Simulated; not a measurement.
**CuS: one crystal by all-electron and frozen-core methods**

Aim: solve CuS at one geometry with full-potential LAPW, PAW on the default files and datasets made for this crystal, and see where they agree.

Computed with an electronic-structure code (DFT r²SCAN, scalar-relativistic, unless a step's input says otherwise).

## 1. The starting structure

The structure is hexagonal, space group P6_3/mmc (No. 194). Conventional cell: a = 3.343 Å, b = 3.343 Å, c = 6.180 Å, α = 90.00°, β = 90.00°, γ = 120.00°. Around Cu (site symmetry -6m2) lie 6 S at 2.47 Å. S (site symmetry -3m) has 6 Cu at 2.47 Å as nearest neighbours.

Coordinates:

```
CELL_PARAMETERS angstrom
3.34320 0.00000 0.00000
-1.67160 2.89530 0.00000
0.00000 0.00000 6.17982
ATOMIC_POSITIONS crystal
Cu 0.66667 0.33333 0.25000
Cu 0.33333 0.66667 0.75000
S 0.00000 0.00000 0.50000
S 0.00000 0.00000 0.00000
```

The cell is one relaxed in the Materials Project, used as it stands.

Atoms are numbered in the order of the input: Cu1, Cu2, S3, S4.

## 2. Full-potential LAPW

input.yaml reads:

```yaml
crystal:
  lattice:
    - [3.3432020598, 0.0, 0.0]
    - [-1.6716010299, 2.8952979137, 0.0]
    - [0.0, 0.0, 6.17982]
  atoms:
    - { symbol: Cu, position: [0.6666666667, 0.3333333333, 0.25] }
    - { symbol: Cu, position: [0.3333333333, 0.6666666667, 0.75] }
    - { symbol: S, position: [0.0, 0.0, 0.5] }
    - { symbol: S, position: [0.0, 0.0, 0.0] }
kpoints:
  mp_grid: { grid: [13, 13, 6] }
  band_path:
    path:
      - [0.0, 0.0, 0.0]
      - [0.5, 0.0, 0.0]
      - [0.3333333333, 0.3333333333, 0.0]
      - [0.0, 0.0, 0.0]
      - [0.0, 0.0, 0.5]
      - [0.5, 0.0, 0.5]
      - [0.3333333333, 0.3333333333, 0.5]
      - [0.0, 0.0, 0.5]
      - [0.5, 0.0, 0.5]
    npoints: 14
scf:
  occupations: { method: fermi_dirac, width: 0.03 }
hamiltonian:
  xc: r2scan
  pseudopotentials: { kind: all_electron, lapw: { basis_error: 0.001 } }
output:
  forces: true
  stress: true
  eigenvalues: true
  fatbands: true
  populations: true
  dos: { projected: true, de: 0.2, e_range: [-14, 8] }
```

Launch:

```console
> dft run input.yaml --threads 1 --pin off --max-ram 4096MiB --backend cpu --events-out ev --progress --plain --runs-dir out
```

## 3. PAW on the default files

Edit input.yaml of step 2 so:

```diff
@@ -28,3 +28,3 @@
   xc: r2scan
-  pseudopotentials: { kind: all_electron, lapw: { basis_error: 0.001 } }
+  pseudopotentials: { kind: paw }
 output:
@@ -33,4 +33,9 @@
   eigenvalues: true
-  fatbands: true
+  efg: { contact_densities: true }
   populations: true
+  bader: true
   dos: { projected: true, de: 0.2, e_range: [-14, 8] }
+  write_density: true
+  write_potential: true
+  elf: true
+  volumetric_format: npy
```

## 4. Datasets made for this crystal

Edit input.yaml of step 3 so:

```diff
@@ -23,3 +23,3 @@
       - [0.5, 0.0, 0.5]
-    npoints: 14
+    npoints: 8
 scf:
@@ -28,3 +28,3 @@
   xc: r2scan
-  pseudopotentials: { kind: paw }
+  pseudopotentials: { kind: all_electron, datasets: crystal }
 output:
@@ -34,8 +34 @@
   efg: { contact_densities: true }
-  populations: true
-  bader: true
-  dos: { projected: true, de: 0.2, e_range: [-14, 8] }
-  write_density: true
-  write_potential: true
-  elf: true
-  volumetric_format: npy
```

(Steps that only read results are left out.)

**Question.** What will these runs give? Wanted: pressure; gap; Bader charges; highest ELF.

The runs gave:

| quantity | value |
| --- | --- |
| pressure | LAPW -1.35, PAW -1.29, crystal datasets -1.35 GPa |
| gap (LAPW) | none |
| Bader charges (PAW) | Cu1 +0.68, S3 -0.68 e |
| highest ELF (PAW) | 0.86, 0.79 Å from S |

In words: The pressure of -1.3 GPa pushes the cell to shrink, with the atoms held in place. There is no gap at this level; the crystal is a metal here. S 3p carries the largest share, 65 %, of the projected states within 0.3 eV of the Fermi level. The projection holds only the free atom's occupied shells (Cu 4s, Cu 3d, S 3s, S 3p in this range). The field gradient at S3, the largest by crystal datasets, is 2.25 by PAW and 2.28 by crystal datasets (10²¹ V/m²), within 5 %. PAW lies +0.06 GPa from LAPW in pressure. The price, with the outputs that each input asks for: 1.7 min for LAPW against 58 s for PAW, about 1.8 to one.

Run times: 3 timed runs behind this (inputs of 4 atoms) needed 52 s to 1.7 min of wall time each, on one thread of Arm Neoverse V1. The hosts were shared with other jobs. The program was a development build.
